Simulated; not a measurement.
Predict the output of the script below (Python API).

The script, `run_formation.py`:
```python
"""Heat of formation of SrHfN2 at zero temperature, after relaxing cells and atoms."""

from collections import Counter
import warnings

import dft
import numpy as np

GASES = {"N2"}


def solve(name, crystal):
    calc = (
        crystal.calculation()
        .functional("PBEsol")
        .basis(500)
        .kpoints(spacing=0.3)
        .occupations("fermi_dirac", width=0.05)
        .stress()
    )
    if name in GASES:
        return calc.kpoints(1, 1, 1).relax(force_tolerance=0.03).run()
    calc = calc.relax(force_tolerance=0.03, cell=True)
    return calc.run()


def counts(outcome):
    return Counter(site.symbol for site in outcome.lattice.sites)

def formation_energy(outcome, mu):
    n = counts(outcome)
    return (outcome.report["energy_sigma0_ev"] - sum(k * mu[element] for element, k in n.items())) / sum(n.values())


def volume_per_atom(outcome):
    return abs(np.linalg.det(outcome.lattice.cell_ang)) / len(outcome.lattice.sites)

warnings.simplefilter("ignore", dft.DeckWarning)

phases = {}
srhfn2 = (
    dft.Lattice.of([1.67836, 0.969, 5.92203], [-1.67836, 0.969, 5.92203], [0.0, -1.93801, 5.92203])
    .atom("Sr", [0.0, 0.0, 0.0])
    .atom("Hf", [0.5, 0.5, 0.5])
    .atom("N", [0.23263, 0.23263, 0.23263])
    .atom("N", [0.76737, 0.76737, 0.76737])
)
phases["SrHfN2"] = srhfn2
sr = (
    dft.Lattice.fcc(6.0847)
    .space_group(225)
    .atom("Sr", [0.0, 0.0, 0.0])
    .primitive()
)
phases["Sr"] = sr
hf = (
    dft.Lattice.from_parameters(3.1967, 3.1967, 5.0578, alpha=90.0, beta=90.0, gamma=120.0)
    .atom("Hf", [1 / 3, 2 / 3, 0.25])
    .atom("Hf", [2 / 3, 1 / 3, 0.75])
)
phases["Hf"] = hf
n2 = (
    dft.Lattice.orthorhombic(9.0, 9.5, 10.0)
    .space_group(47, hermann_mauguin="Pmmm")
    .atom("N", [0.5, 0.5, 0.4445])
)
phases["N2"] = n2

done = {}
for name, crystal in phases.items():
    done[name] = solve(name, crystal)
    print(f"{name}: {done[name].report['energy_sigma0_ev']:.4f} eV, {len(done[name].lattice.sites)} atoms")

# chemical potentials of the elements at zero temperature
references = {"Sr": "Sr", "Hf": "Hf", "N": "N2"}
mu = {element: done[name].report["energy_sigma0_ev"] / len(done[name].lattice.sites) for element, name in references.items()}

target = done["SrHfN2"]
heat = formation_energy(target, mu)
rows = [(name, len(o.lattice.sites), volume_per_atom(o), formation_energy(o, mu)) for name, o in done.items()]
print("     phase       atoms  V (A^3/atom)  E_form (eV/atom)")
for row in rows:
    print(f"{str(row[0]):>10}  {row[1]:10d}  {row[2]:12.3f}  {row[3]:16.4f}")
# gas references are bare DFT energies, without zero-point or fitted corrections
```

```console
$ python run_formation.py
SrHfN2: -19853.1679 eV, 4 atoms
Sr: -3492.1887 eV, 1 atoms
Hf: -31196.0569 eV, 2 atoms
N2: -756.9540 eV, 2 atoms
     phase       atoms  V (A^3/atom)  E_form (eV/atom)
    SrHfN2           4        13.986           -1.4992
        Sr           1        52.181            0.0000
        Hf           2        21.636            0.0000
        N2           2       427.500            0.0000
```

Caveats:
- Absolute energies stand on the zero of these potentials, so only differences at equal settings mean something.
- The run is spin-unpolarised.
- For the metals among these phases the mesh is modest: differences between phases can be off by up to 40 meV an atom.
- The program warned that this SCF threshold is loose for forces or stresses.
- Spin-orbit coupling, which matters for elements this heavy, is left out.
- The cells come from databases of deposited and of computed structures, and not all need be stable phases.
- The compound is the structure given, not necessarily its lowest; energies are at zero temperature, with no correction for gases. A semilocal functional's error on such energies is often 0.05 to 0.1 eV an atom, and 0.1 to 0.3 eV against gases such as O2 or F2.
- The script silences the warnings on its input, which a real study should read.
- The whole script took 120 s on 1 thread of AMD EPYC 7571, with other jobs on the host, peak memory 0.8 GiB.

(Lines on the test bed's own set-up are left out of the output.)
